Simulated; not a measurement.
# NiH (Fm-3m): convergence with ecutrho ratio

Aim: find how far ecutrho ratio must go before the results for NiH settle, at PBE+U. This setting moves, with any that are tied to it; all else stays.

All numbers are computed with an electronic-structure code; they aren't measurements. Logs are shortened: lines on timing, memory, paths and dates and some standing lists are left out, and cuts for length are marked.

### 1 The structure

The structure is cubic, space group Fm-3m (No. 225). Conventional cell: a = 3.677 Å, b = 3.677 Å, c = 3.677 Å, α = 90.00°, β = 90.00°, γ = 90.00°. Ni (site symmetry m-3m) is surrounded by 6 H at 1.84 Å. H (site symmetry m-3m) has 6 Ni at 1.84 Å as nearest neighbours.

The cell comes from a database or a generator and needn't be the stable form of this composition.

### 2 With ecutrho ratio 4

File input.yaml:

```yaml
crystal:
  lattice:
    - [0.0, 1.8386712457, 1.8386712457]
    - [1.8386712457, 0.0, 1.8386712457]
    - [1.8386712457, 1.8386712457, 0.0]
  atoms:
    - { symbol: Ni, position: [0.0, 0.0, 0.0], spin: 1.0 }
    - { symbol: H, position: [0.5, 0.5, 0.5] }
hamiltonian:
  xc: pbe
  pseudopotentials: { kind: nc }
  hubbard: { sites: [{ species: Ni, l: d, u_eff: 7.0 }] }
magnetization:
  spin_polarized: true
kpoints:
  mp_grid: { grid: [10, 10, 10] }
scf:
  occupations: { method: methfessel_paxton, width: 0.05 }
output:
  forces: true
  stress: true
  eigenvalues: true
basis:
  ecutrho_ratio: 4
```

Potentials or basis: NC.

The run is started by

```
$ dft run input.yaml --threads 2 --pin off --max-ram 5632MiB --backend cpu --events-out ev --progress --plain --runs-dir out
```

It took 6.3 s on 2 threads of Arm Neoverse V1, shared host; peak memory 0.32 GiB.

What came out:

```yaml
Free_energy: -4649.0506 eV
Pressure: 6.0 GPa
Band_gap_on_the_k_mesh: none (metal or under the smearing width)
Net_moment: 0.00 μB per cell
Absolute_moment: 0.00 μB per cell
```

### 3 With ecutrho ratio 5

Changes to input.yaml since step 2:

```diff
@@ -23,2 +23,2 @@
 basis:
-  ecutrho_ratio: 4
+  ecutrho_ratio: 5
```

Potentials or basis: NC.

The run is started by

```
$ dft run input.yaml --threads 2 --pin off --max-ram 5632MiB --backend cpu --events-out ev --progress --plain --runs-dir out
```

Run time: 6.6 s. Hardware: 2 threads of Arm Neoverse V1, shared host; peak memory 0.34 GiB.

Results:

```
Free energy            : -4649.0506 eV
Pressure               : 6.0 GPa
Band gap on the k mesh : none (metal or under the smearing width)
Net moment             : 0.00 μB per cell
Absolute moment        : 0.00 μB per cell
```

### 4 With ecutrho ratio 6

Changes to input.yaml since step 3:

```diff
@@ -23,2 +23,2 @@
 basis:
-  ecutrho_ratio: 5
+  ecutrho_ratio: 6
```

The run is started by

```
$ dft run input.yaml --threads 2 --pin off --max-ram 5632MiB --backend cpu --events-out ev --progress --plain --runs-dir out
```

Run time: 6.7 s. Hardware: 2 threads of Arm Neoverse V1, shared host; peak memory 0.36 GiB.

Results:

- Free energy: -4649.0506 eV
- Pressure: 6.0 GPa
- Band gap on the k mesh: none (metal or under the smearing width)
- Net moment: 0.00 μB per cell
- Absolute moment: 0.00 μB per cell

### 5 With ecutrho ratio 8

Changes to input.yaml since step 4:

```diff
@@ -23,2 +23,2 @@
 basis:
-  ecutrho_ratio: 6
+  ecutrho_ratio: 8
```

The run is started by

```
$ dft run input.yaml --threads 2 --pin off --max-ram 5632MiB --backend cpu --events-out ev --progress --plain --runs-dir out
```

Wall time 6.9 s (2 threads of Arm Neoverse V1, shared host); peak memory 0.4 GiB.

It converged, with:

| Property | Result |
| --- | --- |
| Free energy | -4649.0506 eV |
| Pressure | 6.0 GPa |
| Band gap on the k mesh | none (metal or under the smearing width) |
| Net moment | 0.00 μB per cell |
| Absolute moment | 0.00 μB per cell |

### 6 With ecutrho ratio 10

Changes to input.yaml since step 5:

```diff
@@ -23,2 +23,2 @@
 basis:
-  ecutrho_ratio: 8
+  ecutrho_ratio: 10
```

Potentials or basis: NC.

The run is started by

```
$ dft run input.yaml --threads 2 --pin off --max-ram 5632MiB --backend cpu --events-out ev --progress --plain --runs-dir out
```

Run time: 8.1 s. Hardware: 2 threads of Arm Neoverse V1, shared host; peak memory 0.46 GiB.

It converged, with:

```
Free energy            : -4649.0506 eV
Pressure               : 6.0 GPa
Band gap on the k mesh : none (metal or under the smearing width)
Net moment             : 0.00 μB per cell
Absolute moment        : 0.00 μB per cell
```

### 7 With ecutrho ratio 12

Changes to input.yaml since step 6:

```diff
@@ -23,2 +23,2 @@
 basis:
-  ecutrho_ratio: 10
+  ecutrho_ratio: 12
```

Potentials or basis: NC.

The run is started by

```
$ dft run input.yaml --threads 2 --pin off --max-ram 5632MiB --backend cpu --events-out ev --progress --plain --runs-dir out
```

The program printed:

```text
Warning: RAYON_NUM_THREADS=2 ignored (pool sized by the plan → 2); use --threads N
Engine: dft, aarch64-unknown-linux-gnu
Pseudopotentials: kind: nc
Pseudopotential: Ni, nc, valence charge 18, recommended cutoff 1400 eV (normal), Ni.nc.paw
Pseudopotential: H, nc, valence charge 1, recommended cutoff 979.609905 eV (normal), H.nc.paw
Functional definition: PBE
  parameter kappa = 0.804
  parameter beta = 0.06672455060314922
  exchange = pbe_x(kappa = kappa, mu = beta*pi^2/3)
  correlation = pbe_c(beta = beta)
Crystal: 2 atoms, lattice volume = 12.432 Å³
Basis set: ecut = 1400 eV, 1459 PW (Γ), exchange–correlation on 120×120×120 points (8 copies of the dense FFT grid, shifted against one another)
Bands: 14, of which v1, the nominal top of the filled ones, is band 10 counted from 1 (9 counted from 0)
Symmetry: 48 space group operations
Space group: Fm-3m (ITA 225), of the structure as read, at distance tolerance 2.3e-5 Å
Magnetic group: BNS 225.116 (UNI 1618), of the structure as read, at distance tolerance 2.3e-5 Å
k-points: 47 of 1000
Non-local potential: Ni, projectors of the file, l = 0: 2, l = 1: 2, l = 2: 2
Non-local potential: H, projectors of the file, l = 0: 2, l = 1: 1
Initial density: superposition of atomic densities (chi_scale 0.1, normalization cell)
Starting moments: Σ|m| = 1 μB on 1 of 2 sites
Initial wavefunctions: pseudopotential atomic-orbital guess
Functional: x = pbe(κ = 0.804, μ = 0.2195149727645171), c = pbe(β = 0.06672455060314922)
SCF iter   1: F=—  HF=-4648.601428 eV  |F-HF|=—  |Δ(HF+E_count)|=         —  Δρ=1.23e-1 (↑4.99e-2 ↓1.23e-1)  dr2=1.20e0  dr2_m=5.36e-1  M=0.345 μB ∫|m|=0.460 μB  β_m=0.30  ethr=3.10e-3  ⟨swp⟩=5.2  Hψ=7126  notcnv=0
preconditioner: auto → none  [insulator: Δε(μ)=0.050 eV  Ē_g=16.152 eV  σ=0.050 eV  W_gap=0.67  n_scr=0 (ndim 8)  ℏωp=34.9 eV  f_vac=0.000  D(μ)=1.11/eV (n_scr^D=14)  ε∞_Penn≈5.7]
SCF iter   2: F=—  HF=-4648.674716 eV  |F-HF|=—  |Δ(HF+E_count)|=   7.33e-2  S|Δr|=    0.00e0  Δρ=6.36e-2 (↑6.36e-2 ↓4.58e-2)  dr2=4.69e-2  dr2_m=2.98e-1  M=0.320 μB ∫|m|=0.452 μB  β_m=0.30  ethr=3.10e-3  ⟨swp⟩=3.6  Hψ=3104  notcnv=0  defer=33
SCF iter   3: F=—  HF=-4648.821274 eV  |F-HF|=—  |Δ(HF+E_count)|=   1.47e-1  S|Δr|=    0.00e0  Δρ=4.74e-2 (↑4.44e-2 ↓4.74e-2)  dr2=3.09e-2  dr2_m=2.12e-1  M=0.272 μB ∫|m|=0.391 μB  β_m=0.30  ethr=2.47e-4  ⟨swp⟩=2.0  Hψ=2427  notcnv=0  defer=33
SCF iter   4: F=—  HF=-4648.909868 eV  |F-HF|=—  |Δ(HF+E_count)|=   8.86e-2  S|Δr|=    0.00e0  Δρ=3.93e-2 (↑3.93e-2 ↓2.55e-2)  dr2=1.88e-2  dr2_m=1.17e-1  M=0.272 μB ∫|m|=0.370 μB  β_m=0.30  ethr=1.63e-4  ⟨swp⟩=2.1  Hψ=2276  notcnv=0  defer=33
SCF iter   5: F=—  HF=-4648.956381 eV  |F-HF|=—  |Δ(HF+E_count)|=   4.65e-2  S|Δr|=    0.00e0  Δρ=3.24e-2 (↑2.64e-2 ↓3.24e-2)  dr2=3.78e-3  dr2_m=9.78e-2  M=0.226 μB ∫|m|=0.315 μB  β_m=0.30  ethr=9.87e-5  ⟨swp⟩=1.8  Hψ=2083  notcnv=0  defer=33
SCF iter   6: F=—  HF=-4648.988260 eV  |F-HF|=—  |Δ(HF+E_count)|=   3.19e-2  S|Δr|=    0.00e0  Δρ=2.66e-2 (↑2.14e-2 ↓2.66e-2)  dr2=3.01e-3  dr2_m=6.51e-2  M=0.210 μB ∫|m|=0.285 μB  β_m=0.30  ethr=1.99e-5  ⟨swp⟩=1.6  Hψ=1942  notcnv=0  defer=33
SCF iter   7: F=—  HF=-4649.007851 eV  |F-HF|=—  |Δ(HF+E_count)|=   1.96e-2  S|Δr|=    0.00e0  Δρ=2.51e-2 (↑2.51e-2 ↓2.10e-2)  dr2=1.67e-3  dr2_m=6.03e-2  M=0.165 μB ∫|m|=0.240 μB  β_m=0.30  ethr=1.58e-5  ⟨swp⟩=2.2  Hψ=1962  notcnv=0  defer=33
Mixer restart at iter 7: flushing history
[... 13 lines left out ...]
SCF 1 converged in 19 iterations: F = -4649.050561 eV  dr2 = 3.87e-12
WARN: the starting moments were not kept: the SCF closed with an absolute magnetisation of 9.7e-7 μB, where they sum to 1 μB in size (1 site). That is at most 0.1 of that sum. Measured as dr2_m measures the in/out step, that magnetisation stands 1.4e-12 eV from none, at or under the dr2_threshold of 1.0e-7 eV: it is no larger than a step whose dr2_m would equal this threshold. The system may hold no moment; this SCF shows only that its start led to no more than that. To try another start: raise the starting moments (crystal.atoms[].spin, magnetization.per_species, magnetization.initial_magnetization, or on a non-collinear deck that types none of these the spinor_matrix: blocks that start its atoms; where the total moment is fixed, keep their sum and leave initial_magnetization as it is; typed ones take the place of any that the run laid by itself, positive ones on a crystal's lanthanoids without a Hubbard term where scf.initial_density.shell_occupations: [] is typed) or, if the notice of its spin-set hold's release reads "site moments contracting" or "site moments show no strong build", lengthen the hold (scf.mixing.spin_hold: { on: { confirm: 4 } }). Each may lead to a state that holds a moment. A second SCF, from the converged charge density, with the starting moments and any scf.initial_density.shell_occupations laid on it anew, would have followed, and was not run: the deck does not ask for one (magnetization.retry_lost_moments is false, the default). To let it run, set magnetization.retry_lost_moments: true and run the deck again, where that key's refused combinations let it; where memory then withholds it, that run's warning says so.
this state was not tested for a lower state beside it, because cold or Methfessel-Paxton smearing, or corrected tetrahedra, fill the levels in a way that the test cannot read (fill_not_monotonic; see scf.lower_state_search)
SCF converged after 19 iterations
Magnetization: -0.0000 μB (9.5000 up, 9.5000 down)
Absolute magnetization: 0.0000 μB (∫|ρ↑−ρ↓|)
Spin contamination: 0.0000 ħ² per cell (⟨S²⟩ above its minimum at these occupations)
Per-site moments (μB) at R_I (Å): [(-8.392527455849025e-7, 0.75845188885125), (3.054946054846822e-8, 0.75845188885125)]
Free energy (F): -4649.050561 eV
Harris-Foulkes:  -4649.050561 eV  (|F-HF|=3.64e-12)
Internal energy: -4649.050299 eV  (E = F + TS)
E sigma→0 (E₀):  -4649.050496 eV
Entropy (-TS):   -0.000262 eV (-0.131 meV/atom)
Fermi energy:    16.282976 eV
--- Per-component energies (eV) ---
  E_band       = -295.126655
  E_kinetic    = 2321.537006
  E_local      = -3774.900318  (includes V_loc(G=0)·N_el)
  E_nonlocal   = -1012.554065
  E_hartree    = 1415.793719
  E_xc         = -607.480571
  E_vxc        = -634.433544  (∫ρ·V_xc dr)
  E_hubbard    = 2.771889  (on-site DFT+U / exact-exchange correction)
  E_vhub       = -26.363314  (the Hubbard potential's part of the band-sum identity)
  E_ewald      = -2994.217959
  E_smearing   = -0.000262  (= −TS)
  E_closure    = 0.000000  (closes the sum)
  Σ components = -4649.050561   (vs F -4649.050561, Δ=0.00e0)
--- Forces (eV/Å), atoms counted from 1 ---
  atom   1  Ni    -0.00000000    -0.00000000    -0.00000000
  atom   2  H      0.00000000    -0.00000000     0.00000000
  max |Σ_I F_I| component: 3.29e-31 eV/Å
--- Stress (GPa, compression-positive) ---
        6.023126       0.000000       0.000000
        0.000000       6.023126       0.000000
        0.000000       0.000000       6.023126
  P = ⅓ Tr σ = 6.0231 GPa (60.231 kbar)
--- Band table (eV; the first three rows and the last of 94) ---
  k-point 0 ↑: bands = ["-84.2682", "-44.6546", "-44.6546", "-44.6546", "4.8673", "13.3257", "13.3257", "13.3257", "14.7595", "14.7595", "32.1356", "38.6425", "38.7332", "38.7332"]
  k-point 1 ↑: bands = ["-84.2663", "-44.6696", "-44.6567", "-44.6567", "5.1966", "13.2068", "13.4051", "13.4051", "14.7106", "14.7106", "30.5766", "36.8981", "38.5383", "38.5383"]
  k-point 2 ↑: bands = ["-84.2616", "-44.7087", "-44.6622", "-44.6622", "6.1492", "12.8826", "13.5456", "13.5456", "14.6666", "14.6666", "27.5224", "34.3450", "38.2160", "38.2160"]
  k-point 46 ↓: bands = ["-84.2417", "-44.7703", "-44.7435", "-44.7143", "9.2509", "12.1198", "12.9731", "14.6424", "15.2784", "20.1891", "21.7426", "24.3872", "25.7224", "39.3638"]
Occupation matrices written to <dir>
```

Run time: 7.8 s. Hardware: 2 threads of Arm Neoverse V1, shared host; peak memory 0.52 GiB.

Results:

| Item | Value |
| --- | --- |
| Free energy | -4649.0506 eV |
| Pressure | 6.0 GPa |
| Band gap on the k mesh | none (metal or under the smearing width) |
| Net moment | 0.00 μB per cell |
| Absolute moment | 0.00 μB per cell |

### 8 Result

```tsv
ecutrho ratio	energy less the tightest run, at zero smearing (meV/atom)	SCF cycles	CPU time (s)	peak memory (GiB)
4	0.00	19	12	0.32
5	0.00	19	13	0.34
6	0.00	19	13	0.36
8	0.00	19	13	0.4
10	0.00	19	15	0.46
12	0.00	19	15	0.52
```

Against the tightest run, the energy stays within 1 meV/atom from 4 on. The tightest run that finished is the yardstick and may itself not be fully converged.

Caveats: the magnetic or orbital state may not be the lowest; the U is typed as a test and isn't derived for this compound; the starting moments weren't kept.
